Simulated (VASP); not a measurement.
Be3Ir:

```
Be Ir
1.0
     0.00000   -3.26322    0.00000
    -3.26322    0.00000    0.00000
     0.00000    0.00000   -7.25114
Be Ir
6 2
Direct
  0.10011 0.57517 0.23846
  0.39989 0.92483 0.76154
  0.41242 0.95709 0.24877
  0.08758 0.54291 0.75123
  0.51549 0.55716 0.99371
  0.98451 0.94284 0.50629
  0.55866 0.59324 0.54584
  0.94134 0.90676 0.95416
```

The cell comes from a database or a generator and needn't be the stable form of this composition.

The cell isn't the ideal one: a zone-boundary wave of random shape, sigma 0.25 Å.

| Item | Value |
| --- | --- |
| Program | VASP 6.6.1 |
| Task | relaxation of cell and atoms |
| Functional | PBE |
| Potentials or basis | VASP PAW PBE potentials, release 64 (Be, Ir) |
| Cutoff | 600 eV |
| k mesh | 8 × 8 × 4 |
| Occupations | methfessel-paxton, width 0.1 eV |
| Spin | no spin polarisation |

At the start: pressure 45.6 GPa; volume 9.65 Å³/atom.

Where does the relaxation end?

Over 20 steps the energy falls by 1198.7 meV/atom and the volume is 9.72 Å³/atom (+0.7 %); space group Immm (No. 71, to 0.05 Å).

The path:
```csv
step,energy change (eV),largest force (eV/Å),pressure (GPa),volume (Å³)
1,0.0000,10.6578,45.64,77.21
2,-4.2624,0.9719,-27.80,110.87
3,-7.0610,1.9878,-16.69,92.41
4,-7.1089,2.1628,-15.26,91.46
5,-7.1356,2.5640,-11.95,89.56
6,-8.5477,2.0325,-4.41,81.67
7,-9.0326,1.4098,10.26,74.51
8,-9.3531,1.7426,4.96,76.16
9,-9.3876,1.1935,5.63,75.79
10,-9.5455,0.2515,-4.10,79.48
11,-9.5491,0.2721,-2.97,78.98
12,-9.5820,0.1838,0.32,77.61
13,-9.5821,0.1701,0.18,77.67
14,-9.5863,0.0964,0.13,77.69
15,-9.5875,0.0616,0.11,77.71
16,-9.5887,0.0358,-0.12,77.80
17,-9.5891,0.0381,-0.33,77.88
18,-9.5895,0.0307,0.26,77.64
19,-9.5895,0.0295,0.17,77.68
20,-9.5898,0.0168,0.05,77.73
```

Final structure:
```
CELL_PARAMETERS angstrom
0.00213 -3.32267 -0.00268
-3.22476 -0.00097 0.00148
-0.00217 0.00462 -7.25436
ATOMIC_POSITIONS crystal
Be 0.99979 0.49961 0.25040
Be 0.50018 0.00051 0.75009
Be 0.49986 0.99961 0.24937
Be 0.99995 0.50027 0.74962
Be 0.49998 0.50002 0.00023
Be 0.00018 0.99998 0.50073
Ir 0.50003 0.50004 0.49984
Ir 0.00003 0.99996 0.99972
```

The PBE cell relaxation behind this (8 atoms in its input) took 40 min on one MPI rank of AMD EPYC 9R45 (Zen 5). Launch command: `mpirun -np 1 vasp_std > vasp.out`. The host was shared with other jobs.
